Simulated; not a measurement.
**TiS2: stress in a strained cell**

Aim: deform TiS2 (equal xx and yy strain of -2 %) and compute stress, forces and field gradients with LAPW, PAW and all-electron datasets made for the crystal.

Method: DFT PBE, scalar-relativistic.

## 1. The system as given

Symmetry: P-3m1, No. 164, trigonal system. The conventional cell has a = 3.412 Å, b = 3.412 Å, c = 5.695 Å, α = 90.00°, β = 90.00°, γ = 120.00°. Ti (site symmetry -3m) has 6 S at 2.43 Å as nearest neighbours. S (site symmetry 3m) is surrounded by 3 Ti at 2.43 Å.

Structure file:

```cif
data_structure
_symmetry_space_group_name_H-M 'P 1'
_symmetry_Int_Tables_number 1
_cell_length_a 3.4120
_cell_length_b 3.4120
_cell_length_c 5.6950
_cell_angle_alpha 90.000
_cell_angle_beta 90.000
_cell_angle_gamma 120.000
_cell_volume 57.42
loop_
_atom_site_label
_atom_site_type_symbol
_atom_site_fract_x
_atom_site_fract_y
_atom_site_fract_z
_atom_site_occupancy
Ti1 Ti 0.00000 0.00000 0.00000 1
S1 S 0.33333 0.66667 0.25000 1
S2 S 0.66667 0.33333 0.75000 1
```

Atoms are numbered in the order of the input: Ti1, S2, S3.

## 2. The deformed structure

Space group P-3m1 before, P-3m1 after.

## 3. LAPW, all electrons

Input file input.yaml:

```yaml
crystal:
  lattice:
    - [3.3437605612, 0.0, 0.0]
    - [-1.6718802806, 2.8957815901, 0.0]
    - [0.0, 0.0, 5.695]
  atoms:
    - { symbol: Ti, position: [0.0, 0.0, 0.0] }
    - { symbol: S, position: [0.3333333333, 0.6666666667, 0.25] }
    - { symbol: S, position: [0.6666666667, 0.3333333333, 0.75] }
kpoints:
  mp_grid: { grid: [14, 14, 7] }
  band_path:
    path:
      - [0.0, 0.0, 0.0]
      - [0.5, 0.0, 0.0]
      - [0.3333333333, 0.3333333333, 0.0]
      - [0.0, 0.0, 0.0]
      - [0.0, 0.0, 0.5]
      - [0.5, 0.0, 0.5]
      - [0.3333333333, 0.3333333333, 0.5]
      - [0.0, 0.0, 0.5]
      - [0.5, 0.0, 0.5]
    npoints: 5
scf:
  occupations: { method: fermi_dirac, width: 0.05 }
hamiltonian:
  xc: pbe
  pseudopotentials: { kind: all_electron, lapw: { basis_error: 0.001 } }
output:
  forces: true
  stress: true
  eigenvalues: true
```

On the command line:

```console
> dft run input.yaml --threads 1 --pin off --max-ram 6144MiB --backend cpu --events-out ev --progress --plain --runs-dir out
```

The log of the run:

```text
LAPW: plane waves up to 8.228 Å⁻¹, error target 1.0e-3 eV per atom; small_component_spin mean_spin; S in spheres of 1.074 Å, 14 of its electrons in bands, Dirac shells []; Ti in spheres of 1.325 Å, 12 of its electrons in bands, Dirac shells []
Engine: dft
Pseudopotentials: kind: all_electron
Pseudopotential: Ti, LAPW, valence charge 12, Koelling and Harmon's equation, gaussian nucleus
Pseudopotential: S, LAPW, valence charge 14, Koelling and Harmon's equation, gaussian nucleus
Functional definition: PBE
  parameter kappa = 0.804
  parameter beta = 0.06672455060314922
  exchange = pbe_x(kappa = kappa, mu = beta*pi^2/3)
  correlation = pbe_c(beta = beta)
Crystal: 3 atoms, lattice volume = 55.144 Å³
Basis set: ecut = 257.9301619085574 eV, 549 PW (Γ), exchange–correlation at level 2
Bands: 24, of which v1, the nominal top of the filled ones, is band 20 counted from 1 (19 counted from 0)
Symmetry: 12 space group operations
Space group: P-3m1 (ITA 164), of the structure as read, at distance tolerance 3.8e-5 Å
k-points: 144 of 1372
Non-local potential: Ti, projectors of the file, none
Non-local potential: S, projectors of the file, none
Initial density: superposition of atomic densities (chi_scale 0.1, normalization cell, long waves kept (reshape's long-wave potential 0.10 eV rms))
Initial wavefunctions: plane waves of lowest kinetic energy (no species holds an atomic orbital)
Functional: x = pbe(κ = 0.804, μ = 0.2195149727645171), c = pbe(β = 0.06672455060314922)
iter 1 solved again at ethr=4.31e-3 eV; its pass at ethr=1.00e-1 eV (dr2=1.72e0 eV) is discarded
SCF iter   1: F=—  HF=-44963.313054 eV  |F-HF|=—  |Δ(HF+E_count)|=         —  Δρ=4.96e-2  dr2=1.73e0  ethr=4.31e-3  ⟨swp⟩=2.0  Hψ=25025  notcnv=0
preconditioner: auto → Resta (q_TF=auto, 2.586 Å⁻¹)  ε∞=7.3  [insulator: Δε(μ)=0.538 eV  Ē_g=7.959 eV  σ=0.050 eV  W_gap=0.99  n_scr=22 (ndim 8)  ℏωp=20.0 eV  f_vac=0.013  D(μ)=0.00/eV (n_scr^D=0)  ε∞_Penn≈7.3]
SCF iter   2: F=—  HF=-44963.304960 eV  |F-HF|=—  |Δ(HF+E_count)|=   8.09e-3  Δρ=4.91e-2  dr2=4.73e0  ethr=4.31e-3  ⟨swp⟩=3.0  Hψ=11265  notcnv=0  recentre
preconditioner: auto → LDOS  [metal: Δε(μ)=0.005 eV  Ē_g=6.488 eV  σ=0.050 eV  W_gap=0.02  n_scr=22 (ndim 8)  ℏωp=20.0 eV  f_vac=0.016  D(μ)=1.46/eV (n_scr^D=8)  β→1.0]
SCF iter   3: F=—  HF=-44962.715615 eV  |F-HF|=—  |Δ(HF+E_count)|=   5.89e-1  Δρ=2.83e-2  dr2=5.46e-1  ethr=4.31e-3  ⟨swp⟩=3.0  Hψ=10514  notcnv=0
iter 4 solved again at ethr=3.24e-5 eV; its pass at ethr=1.37e-3 eV (dr2=1.30e-2 eV) is discarded
SCF iter   4: F=—  HF=-44962.520557 eV  |F-HF|=—  |Δ(HF+E_count)|=   1.95e-1  Δρ=3.11e-3  dr2=1.24e-2  ethr=3.24e-5  ⟨swp⟩=2.5  Hψ=18032  notcnv=0
SCF iter   5: F=—  HF=-44962.520521 eV  |F-HF|=—  |Δ(HF+E_count)|=         —  Δρ=5.50e-4  dr2=1.67e-4  ethr=3.11e-5  ⟨swp⟩=3.0  Hψ=10137  notcnv=0
the basis was enlarged: its passes take 218.3 KiB over the memory plan, 1 of 1 planned eigensolver slots
SCF iter   6: F=—  HF=-44962.520445 eV  |F-HF|=—  |Δ(HF+E_count)|=   7.61e-5  Δρ=1.20e-4  dr2=4.93e-6  ethr=4.18e-7  ⟨swp⟩=3.0  Hψ=10437  notcnv=0
SCF iter   7: F=—  HF=-44962.520452 eV  |F-HF|=—  |Δ(HF+E_count)|=   6.57e-6  Δρ=3.54e-5  dr2=1.34e-6  ethr=1.23e-8  ⟨swp⟩=3.0  Hψ=11024  notcnv=0
SCF iter   8: F=-44962.520451 eV  HF=-44962.520451 eV  |F-HF|=5.47e-8  |Δ(HF+E_count)|=   2.42e-7  Δρ=5.07e-6  dr2=2.65e-8  ethr=3.35e-9  ⟨swp⟩=2.0  Hψ=9832  notcnv=0
SCF 1 converged in 8 iterations: F = -44962.520451 eV  dr2 = 2.65e-8
the search or the solves at the SCF's close seem to have found levels that the self-consistency loop had missed (the run counts 1). By its estimate they hold under 1e-12 electrons; where the run keeps them, the occupations were computed again with them
NSCF: frozen V_eff on 41 k-points
SCF converged after 8 iterations
Free energy (F): -44962.520451 eV
Harris-Foulkes:  -44962.520451 eV  (|F-HF|=5.47e-8)
Internal energy: -44962.517004 eV  (E = F + TS)
E sigma→0 (E₀):  -44962.518728 eV
Entropy (-TS):   -0.003447 eV (-1.149 meV/atom)
Fermi energy:    9.048160 eV
--- Per-component energies (eV) ---
  E_band       = -2658.956140
  E_kinetic    = 45285.747534
  E_xc         = -2544.751493
  E_electrostatic = -87703.513044  (all electrons and nuclei)
  E_smearing   = -0.003447  (= −TS)
  E_closure    = 0.000000  (closes the sum)
  E_atoms      = -44943.785933  (free atoms, spherical and without spin; not in F)
  Σ components = -44962.520451   (vs F -44962.520451, Δ=0.00e0)
  Basis errors (estimates in eV, not in F): energy 4.4e-4 per atom: plane waves 3.9e-4 (2.2e-4 summed), levels above the bands 2.3e-30, relativity 1.9e-8, radial functions 4.3e-5, core shells 3.2e-7; eigenvalues (radial functions only) 1.9e-6; not estimated: angular momenta, meshes, grids; target (lapw.basis_error) 1.0e-3; muffin-tin radii S 1.074 Å, Ti 1.325 Å
--- Forces (eV/Å), atoms counted from 1 ---
  atom   1  Ti     0.00000000    -0.00000000     0.00000000
  atom   2  S      0.00000000     0.00000000     0.21617489
  atom   3  S     -0.00000000    -0.00000000    -0.21617489
  max |Σ_I F_I| component: 1.39e-17 eV/Å
--- Stress (GPa, compression-positive) ---
        5.019590      -0.000000       0.000000
       -0.000000       5.019590       0.000000
        0.000000       0.000000       4.137944
  P = ⅓ Tr σ = 4.7257 GPa (47.257 kbar)
--- Band table (eV; the first three rows and the last of 144) ---
  k-point 0: bands = ["-196.0661", "-196.0661", "-140.8407", "-140.8407", "-140.8407", "-140.8407", "-140.8311", "-140.8311", "-48.4077", "-24.6589", "-24.5994", "-24.5994", "-4.8979", "-3.1536", "3.5147", "6.3081", "6.3081", "8.9791", "9.2698", "9.2698", "9.6326", "9.6326", "9.9633", "12.7133"]
  k-point 1: bands = ["-196.0661", "-196.0661", "-140.8407", "-140.8407", "-140.8407", "-140.8407", "-140.8311", "-140.8311", "-48.4077", "-24.6589", "-24.5994", "-24.5994", "-4.8464", "-3.2505", "3.7160", "6.3158", "6.3158", "8.4603", "9.2355", "9.2355", "9.6297", "9.6297", "10.2326", "12.7704"]
  k-point 2: bands = ["-196.0661", "-196.0661", "-140.8407", "-140.8407", "-140.8407", "-140.8407", "-140.8310", "-140.8310", "-48.4077", "-24.6590", "-24.5994", "-24.5994", "-4.7062", "-3.4877", "4.2569", "6.3333", "6.3333", "7.5301", "9.1616", "9.1616", "9.6223", "9.6223", "10.5187", "12.8991"]
  k-point 143: bands = ["-196.0661", "-196.0661", "-140.8407", "-140.8407", "-140.8407", "-140.8407", "-140.8310", "-140.8310", "-48.3900", "-24.7227", "-24.6977", "-24.6219", "-2.8993", "-2.8259", "4.4109", "4.5592", "5.2519", "5.9871", "6.7062", "6.8542", "10.3046", "10.6910", "10.7353", "12.6635"]
```

It took 51 s on 1 thread of Arm Neoverse V1, shared host; peak memory 0.63 GiB.

In short: pressure 4.73 GPa; no gap; largest force 0.216 eV/Å.

## 4. PAW with frozen cores

Input file input.yaml:

```yaml
crystal:
  lattice:
    - [3.3437605612, 0.0, 0.0]
    - [-1.6718802806, 2.8957815901, 0.0]
    - [0.0, 0.0, 5.695]
  atoms:
    - { symbol: Ti, position: [0.0, 0.0, 0.0] }
    - { symbol: S, position: [0.3333333333, 0.6666666667, 0.25] }
    - { symbol: S, position: [0.6666666667, 0.3333333333, 0.75] }
kpoints:
  mp_grid: { grid: [14, 14, 7] }
scf:
  occupations: { method: fermi_dirac, width: 0.05 }
hamiltonian:
  xc: pbe
  pseudopotentials: { kind: paw }
output:
  forces: true
  stress: true
  eigenvalues: true
  efg: { contact_densities: true }
  write_density: true
  write_potential: true
  elf: true
  volumetric_format: npy
```

On the command line:

```console
> dft run input.yaml --threads 1 --pin off --max-ram 6144MiB --backend cpu --events-out ev --progress --plain --runs-dir out
```

The log of the run:

```text
[... 1 set-up line as earlier in the session ...]
Pseudopotentials: kind: paw
Pseudopotential: Ti, paw, valence charge 12, recommended cutoff 420 eV (normal)
Pseudopotential: S, paw, valence charge 6, recommended cutoff 420 eV (normal)
[... 5 set-up lines as earlier in the session ...]
Crystal: 3 atoms, lattice volume = 55.144 Å³
Basis set: ecut = 420 eV, 1099 PW (Γ), exchange–correlation on 48×48×80 points (8 copies of the dense FFT grid, shifted against one another)
Bands: 16, of which v1, the nominal top of the filled ones, is band 12 counted from 1 (11 counted from 0)
[... 2 set-up lines as earlier in the session ...]
k-points: 144 of 1372
Non-local potential: Ti, projectors of the file, l = 0: 3, l = 1: 2, l = 2: 3, l = 3: 1
Non-local potential: S, projectors of the file, l = 0: 2, l = 1: 2, l = 2: 2
PAW form: soft (Blöchl's): semilocal exchange-correlation on the pseudo side does not see the compensation charge
PAW one-centre angular grid: Ti, 590 points (default); XC on 64 Gauss nodes
PAW one-centre angular grid: S, 110 points (default); XC on 64 Gauss nodes
Initial density: superposition of atomic densities (neutral atoms: chi_scale 0, normalization atom), corrected by the library's trained network
Initial wavefunctions: pseudopotential atomic-orbital guess
[... 1 set-up line as earlier in the session ...]
SCF iter   1: F=—  HF=-4307.633304 eV  |F-HF|=—  |Δ(HF+E_count)|=         —  Δρ=3.35e-3  dr2=1.12e-2  ethr=1.77e-3  ⟨swp⟩=5.1  Hψ=12659  notcnv=0
preconditioner: auto → Kerker (q_TF=auto, 2.375 Å⁻¹)  [metal: Δε(μ)=0.067 eV  Ē_g=7.232 eV  σ=0.050 eV  W_gap=0.32  n_scr=10 (ndim 8)  ℏωp=20.0 eV  f_vac=0.008  D(μ)=0.35/eV (n_scr^D=0)]
SCF iter   2: F=—  HF=-4307.631892 eV  |F-HF|=—  |Δ(HF+E_count)|=   1.41e-3  Δρ=1.63e-3  dr2=2.81e-3  ethr=4.66e-5  ⟨swp⟩=1.0  Hψ=3461  notcnv=0
SCF iter   3: F=—  HF=-4307.631864 eV  |F-HF|=—  |Δ(HF+E_count)|=   2.77e-5  Δρ=2.13e-4  dr2=8.34e-5  ethr=1.17e-5  ⟨swp⟩=1.9  Hψ=2534  notcnv=0
SCF iter   4: F=—  HF=-4307.631894 eV  |F-HF|=—  |Δ(HF+E_count)|=   3.00e-5  Δρ=7.62e-5  dr2=5.15e-6  ethr=3.47e-7  ⟨swp⟩=2.4  Hψ=3101  notcnv=0
SCF iter   5: F=—  HF=-4307.631895 eV  |F-HF|=—  |Δ(HF+E_count)|=   6.31e-7  Δρ=2.11e-5  dr2=6.59e-7  ethr=2.15e-8  ⟨swp⟩=2.0  Hψ=3114  notcnv=0
SCF iter   6: F=-4307.631895 eV  HF=-4307.631895 eV  |F-HF|=1.25e-8  |Δ(HF+E_count)|=   2.36e-7  Δρ=5.72e-6  dr2=3.80e-8  ethr=4.17e-10  ⟨swp⟩=8.3  Hψ=14325  notcnv=0
SCF 1 converged in 6 iterations: F = -4307.631895 eV  dr2 = 3.80e-8
SCF converged after 6 iterations
Free energy (F): -4307.631895 eV
Harris-Foulkes:  -4307.631895 eV  (|F-HF|=1.25e-8)
Internal energy: -4307.628448 eV  (E = F + TS)
E sigma→0 (E₀):  -4307.630172 eV
Entropy (-TS):   -0.003446 eV (-1.149 meV/atom)
Fermi energy:    8.302665 eV
--- Per-component energies (eV) ---
  E_band       = -202.519612
  E_kinetic    = 487.708680
  E_local      = -1560.770605  (includes V_loc(G=0)·N_el)
  E_nonlocal   = 62.907281
  E_hartree    = 642.739948
  E_xc         = -293.302403
  E_vxc        = -298.970063  (∫ρ·V_xc dr)
  E_paw        = -2247.056877  (= ΣΔE_a)
  E_vpaw       = -178.879033  (= ΣTr[D̂ρ^β])
  E_aug_tail   = 0.000135  (compensation charges beyond the density's cutoff)
  E_ewald      = -1399.854608
  E_smearing   = -0.003446  (= −TS)
  E_closure    = -0.000000  (closes the sum)
  Σ components = -4307.631895   (vs F -4307.631895, Δ=0.00e0)
--- Forces (eV/Å), atoms counted from 1 ---
  atom   1  Ti     0.00000000     0.00000000     0.00000000
  atom   2  S      0.00000000    -0.00000000     0.21501605
  atom   3  S      0.00000000     0.00000000    -0.21501605
  max |Σ_I F_I| component: 0.00e0 eV/Å
--- Stress (GPa, compression-positive) ---
        5.008682       0.000000      -0.000000
        0.000000       5.008682      -0.000000
       -0.000000      -0.000000       4.118121
  P = ⅓ Tr σ = 4.7118 GPa (47.118 kbar)
--- PAW observables at the nuclei: V_zz in 10²¹ V/m², potentials from the cell's mean, atoms counted from 1 ---
  atom   1  Ti V_zz =    -2.373942   η = 0.0000   by run symmetry: allowed
            electrostatic potential = -2525.829464 V   contact ρ = 56786.554517 e/Å³
  atom   2  S  V_zz =    -1.208032   η = 0.0000   by run symmetry: allowed
            electrostatic potential = -1634.422322 V   contact ρ = 19769.852766 e/Å³
  atom   3  S  V_zz =    -1.208032   η = 0.0000   by run symmetry: allowed
            electrostatic potential = -1634.422322 V   contact ρ = 19769.852766 e/Å³
--- Band table (eV; the first three rows and the last of 144) ---
  k-point 0: bands = ["-49.1514", "-25.4009", "-25.3419", "-25.3419", "-5.6455", "-3.8994", "2.7692", "5.5611", "5.5611", "8.2336", "8.5239", "8.5239", "8.8864", "8.8864", "9.2179", "11.9683"]
  k-point 1: bands = ["-49.1514", "-25.4010", "-25.3419", "-25.3419", "-5.5940", "-3.9963", "2.9706", "5.5688", "5.5688", "7.7144", "8.4897", "8.4897", "8.8836", "8.8836", "9.4877", "12.0254"]
  k-point 2: bands = ["-49.1514", "-25.4010", "-25.3419", "-25.3419", "-5.4538", "-4.2335", "3.5117", "5.5864", "5.5864", "6.7837", "8.4157", "8.4157", "8.8761", "8.8761", "9.7744", "12.1541"]
  k-point 143: bands = ["-49.1336", "-25.4653", "-25.4403", "-25.3639", "-3.6453", "-3.5719", "3.6647", "3.8131", "4.5057", "5.2410", "5.9612", "6.1093", "9.5588", "9.9452", "9.9896", "11.9179"]
```

Run time: 9.9 s. Hardware: 1 thread of Arm Neoverse V1, shared host; peak memory 0.43 GiB.

This run gives: pressure 4.71 GPa; no gap; largest force 0.215 eV/Å; Vzz Ti1 -2.37 (η = 0.00), S2 -1.21 (η = 0.00) (10²¹ V/m²).

Density in a lattice plane of the grid's cell (edges 3.34 and 5.70 Å, at 0.000 of the third edge), which holds Ti.

Values in e/Å³, 12 rows by 8 columns:
```
 5.75  3.11  0.50  0.25  0.25  0.25  0.50  3.11
 0.42  0.32  0.30  0.39  0.44  0.39  0.30  0.32
 0.10  0.14  0.25  0.43  0.53  0.43  0.25  0.14
 0.06  0.08  0.15  0.28  0.35  0.28  0.15  0.08
 0.02  0.03  0.06  0.11  0.14  0.11  0.06  0.03
 0.02  0.02  0.04  0.06  0.07  0.06  0.04  0.02
 0.02  0.03  0.06  0.11  0.14  0.11  0.06  0.03
 0.06  0.08  0.15  0.28  0.35  0.28  0.15  0.08
 0.10  0.14  0.25  0.43  0.53  0.43  0.25  0.14
 0.42  0.32  0.30  0.39  0.44  0.39  0.30  0.32
 5.75  3.11  0.50  0.25  0.25  0.25  0.50  3.11
10.12  6.87  0.91  0.19  0.17  0.19  0.91  6.87
```
Columns run along the first of these edges and rows up along the second, over one cell in 8 and 12 even steps from the bottom left corner. Atoms in the plane (fractional): Ti at (0.00, 0.00).

ELF in the same plane.

Ten even steps from ' ' (0.00) to '@' (0.80):
```
--++##++....--==--....++##++
####**--::==**##**==::--**##
--::::::==##%%@@%%##==::::::
    ..==##@@@@@@@@@@##==..  
  ..::++%%@@@@@@@@@@%%++::..
  ..::++##@@@@@@@@@@##++::..
    ..--**%%@@@@@@%%**--..  
      ::--++******++--::    
        ....::::::....      
                            
        ....::::::....      
      ::--++******++--::    
    ..--**%%@@@@@@%%**--..  
  ..::++##@@@@@@@@@@##++::..
  ..::++%%@@@@@@@@@@%%++::..
    ..==##@@@@@@@@@@##==..  
--::::::==##%%@@%%##==::::::
####**--::==**##**==::--**##
--++##++....--==--....++##++
  ::**++....::::::....++**::
```
Columns run along the first of these edges and rows up along the second, over one cell in 14 and 20 even steps from the bottom left corner. Atoms in the plane (fractional): Ti at (0.00, 0.00).

Both are smooth fields of the valence electrons: close to the nuclei they are not physical.

The highest ELF values outside the cores: 0.92 beside S, off the lines to its neighbours, 0.9 Å from S; 0.87 on the S–Ti line, 0.8 Å from S.

(Part 1 of 2 ends here.)
